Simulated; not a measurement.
# ScF3 (Pm-3m): convergence with k mesh

Aim: find how far k mesh must go before the results for ScF3 settle, at PBE. This setting moves, with any that are tied to it; all else stays.

Everything below comes from runs of the program. Logs are shortened: lines on timing, memory, paths and dates and some standing lists are left out, and cuts for length are marked.

### Step 1. The crystal as given

It takes space group Pm-3m (No. 221, cubic). The conventional cell has a = 4.012 Å, b = 4.012 Å, c = 4.012 Å, α = 90.00°, β = 90.00°, γ = 90.00°. Around Sc (site symmetry m-3m) lie 6 F at 2.01 Å. F (site symmetry 4/mmm) has 2 Sc at 2.01 Å as nearest neighbours.

### Step 2. With k mesh 2 × 2 × 2

input.yaml reads:

```yaml
crystal:
  lattice:
    - [4.01245, 0.0, 0.0]
    - [0.0, 4.01245, 0.0]
    - [0.0, 0.0, 4.01245]
  atoms:
    - { symbol: Sc, position: [0.0, 0.0, 0.0] }
    - { symbol: F, position: [0.0, 0.0, 0.5] }
    - { symbol: F, position: [0.0, 0.5, 0.0] }
    - { symbol: F, position: [0.5, 0.0, 0.0] }
hamiltonian:
  xc: pbe
  pseudopotentials: { kind: nc }
kpoints:
  mp_grid: { grid: [2, 2, 2] }
scf:
  occupations: { method: cold, width: 0.1 }
output:
  forces: true
  stress: true
  eigenvalues: true
```

Potentials or basis: PseudoDojo standard (PBE files) with NC.

The run is started by

```bash
$ dft run input.yaml --threads 2 --pin off --max-ram 5632MiB --backend cpu --events-out ev --progress --plain --runs-dir out
```

Run time: 2.3 s. Hardware: 2 threads of Intel Xeon at 2.50GHz (Skylake/Cascade Lake), shared host; peak memory 0.4 GiB.

Results:

* Free energy: -3375.0067 eV
* Pressure: 4.6 GPa
* Band gap on the k mesh: 6.22 eV, indirect (least direct gap 6.75 eV)

### Step 3. With k mesh 3 × 3 × 3

Changes to input.yaml since step 2:

```diff
@@ -14,3 +14,3 @@
 kpoints:
-  mp_grid: { grid: [2, 2, 2] }
+  mp_grid: { grid: [3, 3, 3] }
 scf:
```

Potentials or basis: PseudoDojo standard (PBE files) with NC.

The run is started by

```bash
$ dft run input.yaml --threads 2 --pin off --max-ram 5632MiB --backend cpu --events-out ev --progress --plain --runs-dir out
```

Wall time 2.2 s (2 threads of Intel Xeon at 2.50GHz (Skylake/Cascade Lake), shared host); peak memory 0.4 GiB.

What came out:

```
Free energy            : -3375.1952 eV
Pressure               : 3.8 GPa
Band gap on the k mesh : 6.48 eV, indirect (least direct gap 6.86 eV)
```

### Step 4. With k mesh 4 × 4 × 4

Changes to input.yaml since step 3:

```diff
@@ -14,3 +14,3 @@
 kpoints:
-  mp_grid: { grid: [3, 3, 3] }
+  mp_grid: { grid: [4, 4, 4] }
 scf:
```

The run is started by

```bash
$ dft run input.yaml --threads 2 --pin off --max-ram 5632MiB --backend cpu --events-out ev --progress --plain --runs-dir out
```

It took 3.9 s on 2 threads of Intel Xeon at 2.50GHz (Skylake/Cascade Lake), shared host; peak memory 0.44 GiB.

What came out:

```yaml
Free_energy: -3375.2084 eV
Pressure: 3.7 GPa
Band_gap_on_the_k_mesh: 6.35 eV, indirect (least direct gap 6.88 eV)
```

### Step 5. With k mesh 5 × 5 × 5

Changes to input.yaml since step 4:

```diff
@@ -14,3 +14,3 @@
 kpoints:
-  mp_grid: { grid: [4, 4, 4] }
+  mp_grid: { grid: [5, 5, 5] }
 scf:
```

The run is started by

```bash
$ dft run input.yaml --threads 2 --pin off --max-ram 5632MiB --backend cpu --events-out ev --progress --plain --runs-dir out
```

Wall time 4.2 s (2 threads of Intel Xeon at 2.50GHz (Skylake/Cascade Lake), shared host); peak memory 0.44 GiB.

What came out:

```yaml
Free_energy: -3375.2097 eV
Pressure: 3.7 GPa
Band_gap_on_the_k_mesh: 6.41 eV, indirect (least direct gap 6.88 eV)
```

### Step 6. With k mesh 6 × 6 × 6

Changes to input.yaml since step 5:

```diff
@@ -14,3 +14,3 @@
 kpoints:
-  mp_grid: { grid: [5, 5, 5] }
+  mp_grid: { grid: [6, 6, 6] }
 scf:
```

Potentials or basis: PseudoDojo standard (PBE files) with NC.

The run is started by

```bash
$ dft run input.yaml --threads 2 --pin off --max-ram 5632MiB --backend cpu --events-out ev --progress --plain --runs-dir out
```

It took 6.9 s on 2 threads of Intel Xeon at 2.50GHz (Skylake/Cascade Lake), shared host; peak memory 0.48 GiB.

The run converged. Its results:

```
Free energy            : -3375.2098 eV
Pressure               : 3.7 GPa
Band gap on the k mesh : 6.35 eV, indirect (least direct gap 6.88 eV)
```

### Step 7. With k mesh 8 × 8 × 8

Changes to input.yaml since step 6:

```diff
@@ -14,3 +14,3 @@
 kpoints:
-  mp_grid: { grid: [6, 6, 6] }
+  mp_grid: { grid: [8, 8, 8] }
 scf:
```

The run is started by

```bash
$ dft run input.yaml --threads 2 --pin off --max-ram 5632MiB --backend cpu --events-out ev --progress --plain --runs-dir out
```

Run time: 11 s. Hardware: 2 threads of Intel Xeon at 2.50GHz (Skylake/Cascade Lake), shared host; peak memory 0.53 GiB.

It converged, with:

```yaml
Free_energy: -3375.2098 eV
Pressure: 3.7 GPa
Band_gap_on_the_k_mesh: 6.35 eV, indirect (least direct gap 6.88 eV)
```

### Step 8. With k mesh 9 × 9 × 9

Changes to input.yaml since step 7:

```diff
@@ -14,3 +14,3 @@
 kpoints:
-  mp_grid: { grid: [8, 8, 8] }
+  mp_grid: { grid: [9, 9, 9] }
 scf:
```

The run is started by

```bash
$ dft run input.yaml --threads 2 --pin off --max-ram 5632MiB --backend cpu --events-out ev --progress --plain --runs-dir out
```

It took 12 s on 2 threads of Intel Xeon at 2.50GHz (Skylake/Cascade Lake), shared host; peak memory 0.52 GiB.

The run converged. Its results:

- Free energy: -3375.2098 eV
- Pressure: 3.7 GPa
- Band gap on the k mesh: 6.37 eV, indirect (least direct gap 6.88 eV)

### Step 9. With k mesh 11 × 11 × 11

Changes to input.yaml since step 8:

```diff
@@ -14,3 +14,3 @@
 kpoints:
-  mp_grid: { grid: [9, 9, 9] }
+  mp_grid: { grid: [11, 11, 11] }
 scf:
```

Potentials or basis: PseudoDojo standard (PBE files) with NC.

The run is started by

```bash
$ dft run input.yaml --threads 2 --pin off --max-ram 5632MiB --backend cpu --events-out ev --progress --plain --runs-dir out
```

The log of the run:

```text
Warning: RAYON_NUM_THREADS=2 ignored (pool sized by the plan → 2); use --threads N
Engine: dft, x86_64-unknown-linux-gnu
Pseudopotentials: kind: nc
Pseudopotential: Sc, nc, valence charge 11, recommended cutoff 1061.244064 eV (normal), Sc.nc.paw (PseudoDojo's, or run here from an input of PseudoDojo's: the run reads no file of this project's for it)
Pseudopotential: F, nc, valence charge 7, recommended cutoff 1320 eV (normal), F.nc.paw
Functional definition: PBE
  parameter kappa = 0.804
  parameter beta = 0.06672455060314922
  exchange = pbe_x(kappa = kappa, mu = beta*pi^2/3)
  correlation = pbe_c(beta = beta)
Crystal: 4 atoms, lattice volume = 64.599 Å³
Basis set: ecut = 1320 eV, 7075 PW (Γ), exchange–correlation on 96×96×96 points (8 copies of the dense FFT grid, shifted against one another)
Bands: 20, of which v1, the nominal top of the filled ones, is band 16 counted from 1 (15 counted from 0)
Symmetry: 48 space group operations
Space group: Pm-3m (ITA 221), of the structure as read, at distance tolerance 4.0e-5 Å
k-points: 56 of 1331
Non-local potential: Sc, projectors of the file, l = 0: 2, l = 1: 2, l = 2: 2
Non-local potential: F, projectors of the file, l = 0: 2, l = 1: 2, l = 2: 1
Initial density: superposition of atomic densities (chi_scale 0.1, normalization cell, long waves kept (reshape's long-wave potential 0.01 eV rms))
Initial wavefunctions: pseudopotential atomic-orbital guess
Functional: x = pbe(κ = 0.804, μ = 0.2195149727645171), c = pbe(β = 0.06672455060314922)
SCF iter   1: F=—  HF=-3376.875091 eV  |F-HF|=—  |Δ(HF+E_count)|=         —  Δρ=9.37e-2  dr2=6.16e0  ethr=3.10e-3  ⟨swp⟩=5.3  Hψ=5645  notcnv=0
preconditioner: auto → Resta (q_TF=auto, 2.427 Å⁻¹)  ε∞=5.5  [insulator: Δε(μ)=3.164 eV  Ē_g=10.653 eV  σ=0.100 eV  W_gap=1.00  n_scr=18 (ndim 8)  ℏωp=22.6 eV  f_vac=0.184  D(μ)=0.00/eV (n_scr^D=0)  ε∞_Penn≈5.5]
SCF iter   2: F=—  HF=-3375.492009 eV  |F-HF|=—  |Δ(HF+E_count)|=    1.38e0  S|Δr|=    0.00e0  Δρ=3.66e-2  dr2=8.80e-1  ethr=3.10e-3  ⟨swp⟩=3.7  Hψ=2979  notcnv=0
SCF iter   3: F=—  HF=-3375.263179 eV  |F-HF|=—  |Δ(HF+E_count)|=   2.29e-1  S|Δr|=    0.00e0  Δρ=1.38e-2  dr2=2.37e-1  ethr=2.75e-3  ⟨swp⟩=2.1  Hψ=1740  notcnv=0
SCF iter   4: F=—  HF=-3375.201860 eV  |F-HF|=—  |Δ(HF+E_count)|=   6.13e-2  S|Δr|=    0.00e0  Δρ=5.42e-3  dr2=4.35e-2  ethr=7.41e-4  ⟨swp⟩=3.8  Hψ=2206  notcnv=0
SCF iter   5: F=—  HF=-3375.204107 eV  |F-HF|=—  |Δ(HF+E_count)|=   2.25e-3  S|Δr|=    0.00e0  Δρ=1.98e-3  dr2=2.72e-3  ethr=1.36e-4  ⟨swp⟩=2.7  Hψ=2276  notcnv=0
SCF iter   6: F=—  HF=-3375.209363 eV  |F-HF|=—  |Δ(HF+E_count)|=   5.26e-3  S|Δr|=    0.00e0  Δρ=4.83e-4  dr2=9.91e-5  ethr=8.49e-6  ⟨swp⟩=2.1  Hψ=1913  notcnv=0
SCF iter   7: F=—  HF=-3375.209833 eV  |F-HF|=—  |Δ(HF+E_count)|=   4.70e-4  S|Δr|=    0.00e0  Δρ=1.33e-4  dr2=1.01e-5  ethr=3.10e-7  ⟨swp⟩=3.3  Hψ=2231  notcnv=0
SCF iter   8: F=—  HF=-3375.209831 eV  |F-HF|=—  |Δ(HF+E_count)|=   1.41e-6  S|Δr|=    0.00e0  Δρ=3.07e-5  dr2=5.80e-7  ethr=3.14e-8  ⟨swp⟩=2.9  Hψ=2132  notcnv=0
SCF iter   9: F=-3375.209831 eV  HF=-3375.209831 eV  |F-HF|=3.94e-9  |Δ(HF+E_count)|=   1.55e-7  S|Δr|=    0.00e0  Δρ=2.39e-6  dr2=2.53e-9  ethr=3.13e-10  ⟨swp⟩=9.1  Hψ=6867  notcnv=0
SCF 1 converged in 9 iterations: F = -3375.209831 eV  dr2 = 2.53e-9
SCF converged after 9 iterations
Stability not checked: this state was not tested for a lower state beside it, because cold or Methfessel-Paxton smearing, or corrected tetrahedra, fill the levels in a way that the test cannot read (fill_not_monotonic; see scf.lower_state_search)
Free energy (F): -3375.209831 eV
Harris-Foulkes:  -3375.209831 eV  (|F-HF|=3.94e-9)
Internal energy: -3375.209831 eV  (E = F + TS)
E sigma→0 (E₀):  -3375.209831 eV
Fermi energy:    3.014200 eV
Step filling:    the computed levels leave a gap of 6.3621 eV = 63.6 smearing widths at the electron count; against every level under it full and every level over it empty, smearing changes F+E_penalty+E_count by +0.00e0 meV and its σ→0 estimate by +0.00e0 meV
--- Per-component energies (eV) ---
  E_band       = -389.481954
  E_kinetic    = 1902.887842
  E_local      = -3897.407736  (includes V_loc(G=0)·N_el)
  E_nonlocal   = -203.669379
  E_hartree    = 1275.992894
  E_xc         = -701.747513
  E_vxc        = -743.278833  (∫ρ·V_xc dr)
  E_ewald      = -1751.265938
  E_smearing   = -0.000000  (= −TS)
  E_closure    = 0.000000  (closes the sum)
  Σ components = -3375.209831   (vs F -3375.209831, Δ=0.00e0)
--- Forces (eV/Å), atoms counted from 1 ---
  atom   1  Sc    -0.00000000     0.00000000    -0.00000000
  atom   2  F      0.00000000    -0.00000000    -0.00000000
  atom   3  F      0.00000000    -0.00000000    -0.00000000
  atom   4  F     -0.00000000    -0.00000000     0.00000000
  max |Σ_I F_I| component: 9.71e-29 eV/Å
--- Stress (GPa, compression-positive) ---
        3.726039       0.000000       0.000000
        0.000000       3.726039       0.000000
        0.000000       0.000000       3.726039
  P = ⅓ Tr σ = 3.7260 GPa (37.260 kbar)
--- Band table (eV; the first three rows and the last of 56) ---
  k-point 0: bands = ["-46.1516", "-24.8229", "-24.8229", "-24.8229", "-20.2716", "-20.0130", "-20.0130", "-1.9381", "-1.9381", "-1.9381", "-0.7998", "-0.7998", "-0.7998", "-0.7540", "-0.7540", "-0.7540", "6.1245", "6.1245", "6.1245", "7.6831"]
  k-point 1: bands = ["-46.1512", "-24.8617", "-24.8226", "-24.8226", "-20.2472", "-20.0126", "-19.9652", "-2.0204", "-1.9286", "-1.9286", "-0.8528", "-0.8305", "-0.8305", "-0.8094", "-0.7634", "-0.7634", "6.1275", "6.1943", "6.1943", "7.7700"]
  k-point 2: bands = ["-46.1502", "-24.9612", "-24.8217", "-24.8217", "-20.2118", "-20.0116", "-19.8099", "-2.2716", "-1.9002", "-1.9002", "-1.0641", "-0.9352", "-0.9352", "-0.8352", "-0.7670", "-0.7670", "6.1357", "6.3806", "6.3806", "7.7758"]
  k-point 55: bands = ["-46.1377", "-25.2363", "-25.2360", "-25.2360", "-19.2405", "-19.2351", "-19.2351", "-3.2564", "-3.1815", "-3.1815", "-2.4318", "-2.4236", "-2.4236", "-0.2446", "-0.2446", "-0.2375", "7.6660", "7.6701", "7.6701", "10.5077"]
```

Wall time 19 s (2 threads of Intel Xeon at 2.50GHz (Skylake/Cascade Lake), shared host); peak memory 0.59 GiB.

What came out:

| Quantity | Value |
| --- | --- |
| Free energy | -3375.2098 eV |
| Pressure | 3.7 GPa |
| Band gap on the k mesh | 6.36 eV, indirect (least direct gap 6.88 eV) |

### Step 10. The series at a glance

| k mesh | energy less the tightest run, at zero smearing (meV/atom) | pressure (GPa) | gap on the mesh (eV) | SCF cycles | CPU time (s) | peak memory (GiB) |
| --- | --- | --- | --- | --- | --- | --- |
| 2 × 2 × 2 | 50.78 | 4.59 | 6.217 | 8 | 3.7 | 0.4 |
| 3 × 3 × 3 | 3.65 | 3.80 | 6.485 | 9 | 3.7 | 0.4 |
| 4 × 4 × 4 | 0.35 | 3.73 | 6.348 | 9 | 7.1 | 0.44 |
| 5 × 5 × 5 | 0.04 | 3.73 | 6.407 | 9 | 7.4 | 0.44 |
| 6 × 6 × 6 | 0.00 | 3.73 | 6.350 | 9 | 13 | 0.48 |
| 8 × 8 × 8 | 0.00 | 3.73 | 6.350 | 9 | 22 | 0.53 |
| 9 × 9 × 9 | 0.00 | 3.73 | 6.368 | 9 | 22 | 0.52 |
| 11 × 11 × 11 | 0.00 | 3.73 | 6.362 | 9 | 36 | 0.59 |

Against the tightest run, the energy stays within 1 meV/atom from 4 × 4 × 4 on; the pressure stays within 0.1 GPa from 3 × 3 × 3 on; the gap on the mesh stays within 0.01 eV from 9 × 9 × 9 on. Meshes of other sizes hit other points, so gaps and Fermi surfaces needn't settle smoothly. The tightest run that finished is the yardstick and may itself not be fully converged.

Caveats: odd divisions of the mesh miss points on the zone boundary, where band edges often lie, so the gap on the mesh can be too wide.
